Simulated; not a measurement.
Geometry optimisation: input, command and trajectory.

```yaml
crystal:
  lattice:
    - [-3.1149256945, 3.1149256945, 2.5092545425]
    - [3.1149256945, -3.1149256945, 2.5092545425]
    - [3.1149256945, 3.1149256945, -2.5092545425]
  atoms:
    - { symbol: Hf, position: [0.6629816001, 0.1629816001, 0.8259632001] }
    - { symbol: Hf, position: [0.1629816001, 0.3370183999, 0.5] }
    - { symbol: Hf, position: [0.3370183999, 0.8370183999, 0.1740367999] }
    - { symbol: Hf, position: [0.8370183999, 0.6629816001, 0.5] }
    - { symbol: Ni, position: [0.25, 0.25, 0.0] }
    - { symbol: Ni, position: [0.75, 0.75, 0.0] }
basis:
  ecutwfc: 420
kpoints:
  mp_grid: { grid: [10, 10, 10] }
hamiltonian:
  xc: pbesol
scf:
  occupations: { method: gaussian, width: 0.1 }
output:
  forces: true
  stress: true
  eigenvalues: true
relax:
  adjacent_minimum: "off"
  f_tol: 0.01
  max_steps: 30
  cell: { stress_tol: 0.1, fix: [volume] }
```

```bash
dft run input.yaml --threads 1 --pin off --max-ram 2560MiB --backend cpu --events-out ev --progress --plain --runs-dir out
```

Method: DFT PBEsol, scalar-relativistic, plane waves, PAW.

The volume is held at 0.94 times that of the relaxed cell.

Of 5 frames 4 are shown, positions in Å and forces in eV/Å; the SCF threshold varies from step to step. Steps run on the plane waves of an earlier cell, with a Pulay correction in the pressure. The basis is chosen afresh for the last frame, the zero of the energies, and at times for earlier ones too; energy and pressure can step there, also at an unchanged geometry. Where two frames share a geometry here, they differ by under 2 meV/atom and 0.3 GPa. The mark taken_back stands on steps that the optimiser undid.

```xyz
6
Lattice="-3.1149 3.1149 2.5093 3.1149 -3.1149 2.5093 3.1149 3.1149 -2.5093" Properties=species:S:1:pos:R:3:forces:R:3 pbc="T T T" step=1 free_energy_over_end_meV_per_atom=0.20 pressure_GPa=9.93
Hf    1.0154    4.1303    0.0000   -0.0459   -0.0459    0.0000
Hf    2.0996    1.0154    0.0000    0.0459   -0.0459    0.0000
Hf    2.0996   -1.0154    2.5093    0.0459    0.0459    0.0000
Hf    1.0154    2.0996    2.5093   -0.0459    0.0459    0.0000
Ni    0.0000    0.0000    1.2546    0.0000    0.0000    0.0000
Ni    0.0000    0.0000    3.7639    0.0000    0.0000    0.0000
6
Lattice="-3.1177 3.1177 2.5047 3.1177 -3.1177 2.5047 3.1177 3.1177 -2.5047" Properties=species:S:1:pos:R:3:forces:R:3 pbc="T T T" step=2 free_energy_over_end_meV_per_atom=0.36 pressure_GPa=9.73 taken_back
Hf    1.0065    4.1242    0.0000    0.0861    0.0861    0.0000
Hf    2.1113    1.0065    0.0000   -0.0861    0.0861    0.0000
Hf    2.1113   -1.0065    2.5047   -0.0861   -0.0861    0.0000
Hf    1.0065    2.1113    2.5047    0.0861   -0.0861    0.0000
Ni    0.0000    0.0000    1.2524    0.0000    0.0000    0.0000
Ni    0.0000    0.0000    3.7571    0.0000    0.0000    0.0000
6
Lattice="-3.1175 3.1175 2.5051 3.1175 -3.1175 2.5051 3.1175 3.1175 -2.5051" Properties=species:S:1:pos:R:3:forces:R:3 pbc="T T T" step=3 free_energy_over_end_meV_per_atom=0.03 pressure_GPa=9.84
Hf    1.0130    4.1305    0.0000   -0.0100   -0.0100    0.0000
Hf    2.1045    1.0130    0.0000    0.0100   -0.0100    0.0000
Hf    2.1045   -1.0130    2.5051    0.0100    0.0100    0.0000
Hf    1.0130    2.1045    2.5051   -0.0100    0.0100    0.0000
Ni    0.0000    0.0000    1.2526    0.0000    0.0000    0.0000
Ni    0.0000    0.0000    3.7577    0.0000    0.0000    0.0000
6
Lattice="-3.1202 3.1202 2.5008 3.1202 -3.1202 2.5008 3.1202 3.1202 -2.5008" Properties=species:S:1:pos:R:3:forces:R:3 pbc="T T T" step=5 free_energy_over_end_meV_per_atom=0.00 pressure_GPa=9.80
Hf    1.0125    4.1327    0.0000    0.0001    0.0001    0.0000
Hf    2.1076    1.0125    0.0000   -0.0001    0.0001    0.0000
Hf    2.1076   -1.0125    2.5008   -0.0001   -0.0001    0.0000
Hf    1.0125    2.1076    2.5008    0.0001   -0.0001    0.0000
Ni    0.0000    0.0000    1.2504    0.0000    0.0000    0.0000
Ni    0.0000    0.0000    3.7513    0.0000    0.0000    0.0000
```

It took 5.8 min on 1 thread of Arm Neoverse V1 (shared host), peak memory 0.83 GiB.

Spin–orbit coupling is left out, which can shift energies with elements as heavy as these. Spin polarisation was left out, and a magnetic state may lie lower.